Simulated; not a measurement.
**ZrH: course of a relaxation**

Method: DFT PBEsol, scalar-relativistic, plane waves, PAW. (420 eV cutoff, 16×16×10 k-mesh, Gaussian smearing of 0.10 eV, no spin polarisation)

What was changed: biaxial strain in the a-b plane, c and atoms relaxed: -2.0 %.

Command:

```bash
dft run input.yaml --threads 1 --pin off --max-ram 2560MiB --backend cpu --events-out ev --progress --plain --runs-dir out
```

Input:

```yaml
crystal:
  lattice:
    - [3.1264707989, 0.0, 0.0]
    - [0.0, 3.1264707989, 0.0]
    - [0.0, 0.0, 5.0503933703]
  atoms:
    - { symbol: Zr, position: [0.0, 0.5, 0.0] }
    - { symbol: Zr, position: [0.5, 0.0, 0.5] }
    - { symbol: H, position: [0.0, 0.0, 0.75] }
    - { symbol: H, position: [0.0, 0.0, 0.25] }
basis:
  ecutwfc: 420
kpoints:
  mp_grid: { grid: [16, 16, 10] }
hamiltonian:
  xc: pbesol
scf:
  occupations: { method: gaussian, width: 0.1 }
output:
  forces: true
  stress: true
  eigenvalues: true
relax:
  adjacent_minimum: "off"
  f_tol: 0.008
  max_steps: 40
  cell: { stress_tol: 0.015, fix: [a, b, gamma] }
```

F is the free energy. Steps run on the plane waves of an earlier cell, but the last one, and at times one on the way, on a freshly chosen basis, so a repeated geometry can differ a little in energy. The held parts of the cell keep their stress, so P needn't end at zero.

Steps:

```csv
step,F − F(1) (eV),largest force component (eV/Å),V (Å³/atom),P (GPa)
1,0.0000,0.000,12.342,3.39
2,0.0048,0.000,12.615,0.28
3,-0.0020,0.000,12.444,2.18
4,-0.0020,0.000,12.442,2.21
5,-0.0022,0.000,12.442,2.21
```

Relaxed structure:

```xyz
4
Lattice="3.1265 0.0000 0.0000 0.0000 3.1265 0.0000 0.0000 0.0000 5.0913" Properties=species:S:1:pos:R:3 pbc="T T T"
Zr    0.0000    1.5632    0.0000
Zr    1.5632    0.0000    2.5456
H     0.0000    0.0000    3.8185
H     0.0000    0.0000    1.2728
```

It takes space group P4_2/mmc (No. 131, tetragonal). The conventional cell has a = 3.126 Å, b = 3.126 Å, c = 5.091 Å, α = 90.00°, β = 90.00°, γ = 90.00°. Around Zr (site symmetry mmm) lie 4 H at 2.02 Å. H (site symmetry -4m2) is surrounded by 4 Zr at 2.02 Å.

The run converged. It took 51 s on 1 thread of Arm Neoverse V2 (shared host), peak memory 0.51 GiB.